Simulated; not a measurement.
SnS:

```
CELL_PARAMETERS angstrom
0.00000 3.26514 3.26514
3.26514 0.00000 3.26514
3.26514 3.26514 0.00000
ATOMIC_POSITIONS crystal
Sn 0.00000 0.00000 0.00000
S 0.25000 0.25000 0.25000
```

Measurements of this composition are mostly on another form, of space group No. 62.

Base run:

| Quantity | Value |
| --- | --- |
| Program | unnamed code |
| Functional | HSE06 form with a typed share of exact exchange |
| Potentials or basis | built-in PAW |
| Cutoff | 420 eV (not typed: the program's choice for these potentials) |
| k mesh | 4 × 4 × 4 |
| Occupations | fermi-dirac, width 0.05 eV |
| Spin | no spin polarisation |

Its results: band gap on the k mesh 0.49 eV, indirect (least direct gap 1.11 eV); pressure -0.6 GPa.

Task: After a change of settings the same cell gave: band gap on the k mesh 0.84 eV, indirect (least direct gap 1.51 eV); pressure -1.0 GPa. Which change was it?
A. share of exact exchange from 0.2 to 0.4
B. share of exact exchange from 0.2 to 0.1
C. share of exact exchange from 0.2 to 0.5
D. share of exact exchange from 0.2 to 0.3

Result: A.

Caveats: spin-orbit coupling is left out, which moves the levels of the heavy elements; the PAW data sets come from PBE, with cores solved anew for the run's functional, which leaves a small shift of forces and pressure; the thresholds are loose for stress.

Cost: 8 timed runs behind this (inputs of 2 atoms) needed 13 to 18 s of wall time each (median 16 s), on 2 threads of AMD EPYC 7R32 (Zen 2) or Intel Xeon Platinum 8259CL (Skylake/Cascade Lake). Launch command: `dft run input.yaml --threads 2 --pin off --max-ram 5632MiB --backend cpu --events-out ev --progress --plain --runs-dir out`. The hosts were shared, so the times are rough. The program was a development build.
